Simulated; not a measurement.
BaAs2Ru2:

```xyz
5
Lattice="-2.0856 2.0856 6.2125 2.0856 -2.0856 6.2125 2.0856 2.0856 -6.2125" Properties=species:S:1:pos:R:3 pbc="T T T"
Ba    0.0000    0.0000    0.0000
Ru    2.0856    0.0000    3.1062
Ru    0.0000    2.0856    3.1062
As    0.0000    0.0000    4.3317
As    0.0000    0.0000    8.0932
```

The cell is a database's computed one.

```yaml
Program: an electronic-structure code
Task: relaxation of cell and atoms
Functional: RPBE
Potentials_or_basis: built-in PAW
Cutoff: "420 eV (not typed: the program's choice for these potentials)"
k_mesh: 9 × 9 × 9
Occupations: fermi-dirac, width 0.05 eV
Spin: no spin polarisation
```

At the start: volume 21.62 Å³/atom.

Q: Where does the relaxation end?

A: It ends after 5 steps and the volume is 22.31 Å³/atom (+3.2 %); space group I4/mmm (No. 139, to 0.05 Å).

Step by step:
```csv
step,energy change (eV),largest force (eV/Å),volume (Å³)
1,0.0000,0.5187,108.09
2,-0.0440,0.0235,112.59
3,-0.0470,0.0143,111.55
4,-0.0470,0.0006,111.57
5,-0.0477,0.0004,111.57
```

Final structure:
```
Ba Ru As
1.0
    -2.11063    2.11063    6.26119
     2.11063   -2.11063    6.26119
     2.11063    2.11063   -6.26119
Ba Ru As
1 2 2
Direct
  0.00000 0.00000 0.00000
  0.25000 0.75000 0.50000
  0.75000 0.25000 0.50000
  0.34938 0.34938 0.00000
  0.65062 0.65062 0.00000
```

Caveat: the plane-wave basis is chosen anew once the cell has moved, so the energies of steps on either side of that aren't comparable; the PAW data sets come from PBE, with cores solved anew for the run's functional, which leaves a small shift of forces and pressure.

The RPBE cell relaxation behind this (5 atoms in its input) took 16 s of wall time on 2 threads of AMD EPYC 9R45 (Zen 5), with a peak memory of 0.74 GiB. Launch command: `dft run input.yaml --threads 2 --pin off --max-ram 5632MiB --backend cpu --events-out ev --progress --plain --runs-dir out`. The host was shared, and the program was a development build.
